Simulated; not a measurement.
## AlGaN2 (P3m1), an elastic constant from a strain scan

The calculation used an electronic-structure code, DFT LDA, scalar-relativistic, plane waves, PAW. Settings: plane waves to 420 eV, k-mesh 12×12×6 (Γ-centred), Gaussian smearing 0.05 eV. No spin polarisation. Energies are free energies at this smearing, counted from the undisturbed cell; pressure is positive in compression.

Reference structure (relaxed at this level; it needn't be the usual structure):

```xyz
4
Lattice="3.1194 0.0000 0.0000 -1.5597 2.7015 0.0000 0.0000 0.0000 5.0521" Properties=species:S:1:pos:R:3 pbc="T T T"
Al    3.1194    0.0000    5.0496
Ga    1.5597    0.9005    2.5119
N     1.5597    0.9005    0.5701
N     3.1194    0.0000    3.1668
```

The cell is strained by ε times the Voigt pattern (0, 0, 0, 0, 0, 1) (xx, yy, zz, yz, xz, xy; engineering shear) with fractional coordinates fixed. The cell holds 4 atoms in V0 = 42.57 Å³. The stress column is τ = (1/V0) dE/dε, got from the stress tensor σ (compression positive) at each point as −det(1 + εP) σ : P(1 + εP)⁻¹, with P the pattern as a tensor.

| ε | ΔE (meV/atom) | τ (GPa) |
| --- | --- | --- |
| -0.0350 | 7.027 | -6.056 |
| -0.0300 | 5.161 | -5.190 |
| -0.0250 | 3.587 | -4.324 |
| -0.0200 | 2.297 | -3.458 |
| -0.0150 | 1.289 | -2.592 |
| -0.0100 | 0.569 | -1.728 |
| 0.0000 | 0.000 | 0.000 |
| 0.0100 | 0.569 | 1.728 |
| 0.0150 | 1.289 | 2.592 |
| 0.0200 | 2.297 | 3.458 |
| 0.0250 | 3.587 | 4.324 |
| 0.0300 | 5.161 | 5.190 |
| 0.0350 | 7.027 | 6.056 |
| 0.0400 | ? | ? |

Q: Which combination of elastic constants does this scan measure, and how large is it?

A: For small ε, τ = τ0 + Kε with K = pᵀCp, which for this pattern is C66 in the Cartesian frame shown. The parabola through τ at ε = -0.0100, 0 and 0.0100 has slope K = 173 GPa at zero. The energies per cell, E = NΔE, of the same two points give K = 2[E(ε₊)/ε₊ − E(ε₋)/ε₋]/[(ε₊ − ε₋)V0] = 171 GPa, in agreement. These are clamped-ion values.

Q: Predict the withheld row at ε = 0.0400 from the harmonic law, and compare.

A: ΔE = V0(τ0 ε + Kε²/2)/N = 9.183 meV/atom and τ = 6.91 GPa. The calculation gives 9.186 meV/atom and 6.92 GPa, a miss of 0.01 meV/atom at most, so the harmonic law still holds here.

Forces appear on the atoms along this scan, and letting them relax would lower the energy and soften the response.

Cost: 8 of the runs behind this (LDA single point; inputs of 4 atoms) took 6.2 to 83 s of wall time each (median 67 s), on 1 to 2 threads of AMD EPYC (Zen 3) or Intel Xeon at 2.5 GHz (Skylake/Cascade Lake). Launch command of the longest: `dft run input.yaml --threads 1 --pin off --max-ram 2560MiB --backend cpu --events-out ev --progress --plain --runs-dir out`. The hosts were shared with other jobs. The program was a development build.
